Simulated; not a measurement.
LuAs: the effect of functional

Crystal: LuAs.

```
CELL_PARAMETERS angstrom
0.00000 2.83819 2.83819
2.83819 0.00000 2.83819
2.83819 2.83819 0.00000
ATOMIC_POSITIONS crystal
Lu 0.50000 0.50000 0.50000
As 0.00000 0.00000 0.00000
```

The cell is a database's computed one.

Alike in all runs:

```yaml
Program: an electronic-structure code
Task: band structure
Potentials_or_basis: all-electron LAPW, scalar-relativistic
Cutoff: 244 eV (chosen from the basis error)
Basis_error_allowed: 0.001 eV/atom
k_mesh: 8 × 8 × 8
Occupations: fermi-dirac, width 0.05 eV
Spin: no spin polarisation
```

Problem. One run gave: pressure 0.0 GPa. Which functional did it use?
A. r2SCAN
B. LDA
C. PBEsol

Solution. A.

```csv
functional,pressure (GPa)
PBEsol,-2.8
LDA,-5.5
r2SCAN,0.0
```

Timing: 3 timed runs behind this (inputs of 2 atoms) took 18 to 22 s of wall time each, on one thread of Arm Neoverse V2. The hosts were shared, so the times are rough. The program was a development build.
